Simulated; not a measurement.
Ca:

```
Ca
1.0
    -2.24000    2.24000    2.24000
     2.24000   -2.24000    2.24000
     2.24000    2.24000   -2.24000
Ca
1
Direct
  0.00000 0.00000 0.00000
```

This isn't the form of Ca at room conditions, which is fcc.

A run of the program on this cell left the log below. Logs are shortened: lines on timing, memory, paths and dates and some standing lists are left out, and cuts for length are marked.

```text
Warning: RAYON_NUM_THREADS=2 ignored (pool sized by the plan → 2); use --threads N
Engine: dft, aarch64-unknown-linux-gnu
Pseudopotentials: kind: paw
Pseudopotential: Ca, paw, valence charge 10, recommended cutoff 420 eV (normal), Ca.paw
Functional definition: PBEsol
  exchange = pbesol_x
  correlation = pbesol_c
Crystal: 1 atoms, lattice volume = 44.958 Å³
Basis set: ecut = 420 eV, 935 PW (Γ), exchange–correlation on 54×54×54 points (8 copies of the dense FFT grid, shifted against one another)
Bands: 9, of which v1, the nominal top of the filled ones, is band 5 counted from 1 (4 counted from 0)
Symmetry: 48 space group operations
Space group: Im-3m (ITA 229), of the structure as read, at distance tolerance 3.6e-5 Å
k-points: 29 of 512
Non-local potential: Ca, projectors of the file, l = 0: 3, l = 1: 2, l = 2: 2
PAW form: soft (Blöchl's): semilocal exchange-correlation on the pseudo side does not see the compensation charge
PAW frozen core: Ca, regenerated for the run's functional, and the local potential with it (the file was generated under x = pbe(κ = 0.804, μ = 0.2195149727645171), c = pbe(β = 0.06672455060314922))
PAW one-centre angular grid: Ca, 110 points (default); XC on 64 Gauss nodes
Initial density: superposition of atomic densities (neutral atoms: chi_scale 0, normalization atom), corrected by the library's trained network
Initial wavefunctions: pseudopotential atomic-orbital guess
Functional: x = pbesol(κ = 0.804, μ = 0.12345679012345678), c = pbesol(β = 0.046)
SCF iter   1: F=—  HF=-1793.698934 eV  |F-HF|=—  |Δ(HF+E_count)|=         —  Δρ=2.22e-3  dr2=2.19e-3  ethr=1.77e-3  ⟨swp⟩=6.0  Hψ=2130  notcnv=0
preconditioner: auto → Kerker (q_TF=auto, 2.124 Å⁻¹)  [metal: Δε(μ)=0.030 eV  Ē_g=3.470 eV  σ=0.050 eV  W_gap=0.15  n_scr=12 (ndim 8)  ℏωp=7.8 eV  f_vac=0.000  D(μ)=1.63/eV (n_scr^D=12)]
SCF iter   2: F=—  HF=-1793.698211 eV  |F-HF|=—  |Δ(HF+E_count)|=   7.23e-4  Δρ=1.02e-3  dr2=5.09e-4  ethr=2.19e-5  ⟨swp⟩=2.9  Hψ=681  notcnv=0
SCF iter   3: F=—  HF=-1793.698008 eV  |F-HF|=—  |Δ(HF+E_count)|=   2.03e-4  Δρ=2.11e-4  dr2=2.12e-5  ethr=5.09e-6  ⟨swp⟩=2.5  Hψ=477  notcnv=0
SCF iter   4: F=—  HF=-1793.698002 eV  |F-HF|=—  |Δ(HF+E_count)|=   5.25e-6  Δρ=3.14e-5  dr2=3.96e-7  ethr=2.12e-7  ⟨swp⟩=2.1  Hψ=314  notcnv=0
iter 5 did not close the SCF: its close was put off for the readings that it lacked (scf_convergence_deferred on its scf_iter line)
SCF iter   5: F=-1793.698002 eV  HF=-1793.698002 eV  |F-HF|=3.70e-9  |Δ(HF+E_count)|=   3.46e-8  Δρ=8.03e-6  dr2=3.52e-8  ethr=3.96e-9  ⟨swp⟩=1.9  Hψ=297  notcnv=0
SCF iter   6: F=-1793.698002 eV  HF=-1793.698002 eV  |F-HF|=4.92e-10  |Δ(HF+E_count)|=  4.91e-10  Δρ=1.37e-6  dr2=7.53e-10  ethr=3.52e-10  ⟨swp⟩=2.0  Hψ=892  notcnv=0
SCF 1 converged in 6 iterations: F = -1793.698002 eV  dr2 = 7.53e-10
[... 75 lines left out ...]
SCF converged after 4 iterations
Free energy (F): -1792.997288 eV
Harris-Foulkes:  -1792.997288 eV  (|F-HF|=4.55e-13)
Internal energy: -1792.991474 eV  (E = F + TS)
E sigma→0 (E₀):  -1792.994381 eV
Entropy (-TS):   -0.005814 eV (-5.814 meV/atom)
Fermi energy:    9.859934 eV
--- Per-component energies (eV) ---
  E_band       = -114.687646
  E_kinetic    = 283.050441
  E_local      = -664.387603  (includes V_loc(G=0)·N_el)
  E_nonlocal   = 65.952258
  E_hartree    = 219.067195
  E_xc         = -137.148905
  E_vxc        = -172.123813  (∫ρ·V_xc dr)
  E_paw        = -837.136018  (= ΣΔE_a)
  E_vpaw       = -65.313312  (= ΣTr[D̂ρ^β])
  E_aug_tail   = -0.000006  (compensation charges beyond the density's cutoff)
  E_ewald      = -722.507630
  E_core_change = 0.118794  (= ΣΔE_core)
  E_smearing   = -0.005814  (= −TS)
  E_closure    = 0.000000  (closes the sum)
  Σ components = -1792.997288   (vs F -1792.997288, Δ=0.00e0)
--- Forces (eV/Å), atoms counted from 1 ---
  atom   1  Ca     0.00000000     0.00000000     0.00000000
  max |Σ_I F_I| component: 3.70e-32 eV/Å
--- Stress (GPa, compression-positive) ---
       19.997845       0.000000       0.000000
       -0.000000      19.997845       0.000000
        0.000000       0.000000      19.997845
  P = ⅓ Tr σ = 19.9978 GPa (199.978 kbar)
--- Band table (eV; the first three rows and the last of 29) ---
  k-point 0: bands = ["-30.7432", "-11.4042", "-11.4042", "-11.4042", "5.2086", "13.0282", "13.0282", "13.0282", "14.8926"]
  k-point 1: bands = ["-30.7181", "-11.5510", "-11.4458", "-11.4060", "5.6824", "12.7066", "12.7963", "13.4433", "14.5568"]
  k-point 2: bands = ["-30.6570", "-11.8899", "-11.5444", "-11.4105", "6.8988", "11.8949", "12.0447", "14.5945", "14.5973"]
  k-point 28: bands = ["-30.4526", "-12.0163", "-12.0163", "-12.0163", "9.0451", "9.0451", "16.5648", "16.5648", "16.5648"]
--- Relaxed structure (7 steps of the walk, 7 accepted, 1 SCFs on fresh bases) ---
  F+E_penalty+E_count = -1792.99728837 eV   max|allowed force component| = 0.000e0 eV/Å   (the final SCF, on the basis selected at the relaxed cell)
  cell:  # Å, volume = 23.8472 Å³
    - [-1.8132566819622535, 1.8132566819622535, 1.8132566819622535]
    - [1.8132566819622535, -1.8132566819622535, 1.8132566819622535]
    - [1.8132566819622535, 1.8132566819622535, -1.8132566819622535]
  atoms:
    - { symbol: Ca, position: [0.0, 0.0, 0.0] }
```

Question: Write the input and the command behind it.

Answer: Relaxation of cell and atoms with PBEsol, no spin polarisation. The files as run (others can give the same):

input.yaml
```yaml
crystal:
  lattice:
    - [-2.24, 2.24, 2.24]
    - [2.24, -2.24, 2.24]
    - [2.24, 2.24, -2.24]
  atoms:
    - { symbol: Ca, position: [0.0, 0.0, 0.0] }
hamiltonian:
  xc: pbesol
  pseudopotentials: { kind: paw }
kpoints:
  mp_grid: { grid: [8, 8, 8] }
scf:
  occupations: { method: fermi_dirac, width: 0.05 }
output:
  forces: true
  stress: true
  eigenvalues: true
relax:
  f_tol: 0.01
  max_steps: 40
  cell: { stress_tol: 0.05, p_target: 20.0 }
```

Potentials or basis: built-in PAW.
Command:
```bash
$ dft run input.yaml --threads 2 --pin off --max-ram 5632MiB --backend cpu --events-out ev --progress --plain --runs-dir out
```

Caveat: the volume moved by over 15 %; the plane-wave basis is chosen anew once the cell has moved, so the energies of steps on either side of that aren't comparable; the PAW data sets come from PBE, with cores solved anew for the run's functional, which leaves a small shift of forces and pressure.

Time and hardware: the PBEsol cell relaxation behind this took 2.9 s of wall time on 2 threads of Arm Neoverse V2, with a peak memory of 0.28 GiB. The host was shared with other jobs. The program was a development build.
